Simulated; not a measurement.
**Two states of CuF2**

```yaml
crystal:
  lattice:
    - [3.29142, 0.00000, 0.00000]
    - [0.00000, 4.54473, 0.00000]
    - [-2.75573, 0.00000, 4.56644]
  atoms:
    - { symbol: Cu, position: [0.00000, 0.00000, 0.00000] }
    - { symbol: Cu, position: [0.00000, 0.50000, 0.50000] }
    - { symbol: F, position: [0.25580, 0.29680, 0.29510] }
    - { symbol: F, position: [0.74420, 0.79680, 0.20490] }
    - { symbol: F, position: [0.74420, 0.70320, 0.70490] }
    - { symbol: F, position: [0.25580, 0.20320, 0.79510] }
```

Method: PBE; PAW, plane waves to 420 eV, 6×4×4 Γ-centred mesh, fermi-dirac occupations (width 0.1 eV), atoms fixed.

State A: Cu1 up, Cu2 up (collinear spin). State B: Cu1 down, Cu2 up (collinear spin).

**Question.** Compare the two self-consistent states.

**Answer.** State B is lower by 9.1 meV an atom at zero smearing; in free energy at this smearing B lies -7.9 meV an atom from A. So small a gap isn't resolved on this mesh where a state is a metal.

```json
{"state": "A", "free energy (meV/atom)": "7.9", "largest moment in a small sphere (μB)": "0.71", "net moment (μB/cell)": "1.93", "gap on mesh (eV)": "metal", "pressure (GPa)": "6.6", "largest force (eV/Å)": "0.21"}
{"state": "B", "free energy (meV/atom)": "0.0", "largest moment in a small sphere (μB)": "0.61", "net moment (μB/cell)": "0.00", "gap on mesh (eV)": "0.28", "pressure (GPa)": "6.1", "largest force (eV/Å)": "0.02"}
```

Origin: a database entry at a rescaled volume. Caveats: the k mesh is coarse if the cell is a metal; the gap is not wide against the smearing.

Of two timed runs behind this (inputs of 6 atoms), the shorter took 43 s of wall time and the longer 56 s, on one thread (processor not recorded). The program was a development build.
